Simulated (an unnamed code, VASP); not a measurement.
# TlCl in VASP and in the unnamed code

Contents of INCAR:

```
SYSTEM = TlCl
PREC = Accurate
ENCUT = 520
EDIFF = 1E-7
ISMEAR = 0
SIGMA = 0.05
LREAL = .False.
LASPH = .True.
NELM = 80
ALGO = Normal
ISIF = 2
LWAVE = .False.
LCHARG = .True.
GGA = PE
IVDW = 12
LELF = .True.
LVHAR = .True.
NBANDS = 17
```

File KPOINTS:

```
regular mesh
0
Gamma
  8 8 8
  0 0 0
```

The input POSCAR:

```
TlCl
1.0
    3.7189800000      0.0000000000      0.0000000000
    0.0000000000      3.8340000000      0.0000000000
    0.0000000000      0.0000000000      3.8340000000
Tl Cl
1 1
Direct
    0.0000000000      0.0000000000      0.0000000000
    0.5000000000      0.5000000000      0.5000000000
```

Input for the unnamed code:

```yaml
crystal:
  lattice:
    - [3.71898, 0.0, 0.0]
    - [0.0, 3.834, 0.0]
    - [0.0, 0.0, 3.834]
  atoms:
    - { symbol: Tl, position: [0.0, 0.0, 0.0] }
    - { symbol: Cl, position: [0.5, 0.5, 0.5] }
basis:
  ecutwfc: 420
kpoints:
  mp_grid: { grid: [8, 8, 8] }
hamiltonian:
  xc: pbe
  dispersion: d3bj
scf:
  occupations: { method: gaussian, width: 0.05 }
output:
  forces: true
  stress: true
  eigenvalues: true
```

Change from the starting cell: strain -0.0300 x Voigt [1, 0, 0, 0, 0, 0], atoms carried along.

Alike in both runs: task single point; functional PBE; dispersion D3(BJ); k mesh 8 × 8 × 8; occupations gaussian, width 0.05 eV; no spin polarisation.

|  | VASP | unnamed code |
| --- | --- | --- |
| version | VASP 6.6.1 | unnamed code |
| potentials or method | VASP PAW PBE potentials, release 64 (Tl_d, Cl) | scalar-relativistic, plane waves, PAW |
| plane-wave cutoff (eV) | 520 | 420 |
| valence electrons in the cell | 20 | 20 |

VASP gave:

| Item | Value |
| --- | --- |
| gap on the k mesh at the Fermi level (eV) | 1.86 |
| least direct gap on the mesh (eV) | 1.90 |
| pressure (GPa) | 0.7 |
| largest component of the traceless stress (GPa) | 0.57 |

What did the unnamed code give for the same quantities?

gap on the k mesh at the Fermi level (eV): 1.85; least direct gap on the mesh (eV): 1.90; pressure (GPa): 0.8; largest component of the traceless stress (GPa): 0.56.

Caveats: spin-orbit coupling is left out, which as a rule narrows the gap of such compounds by several tenths of an eV. A k mesh can miss the band edges.
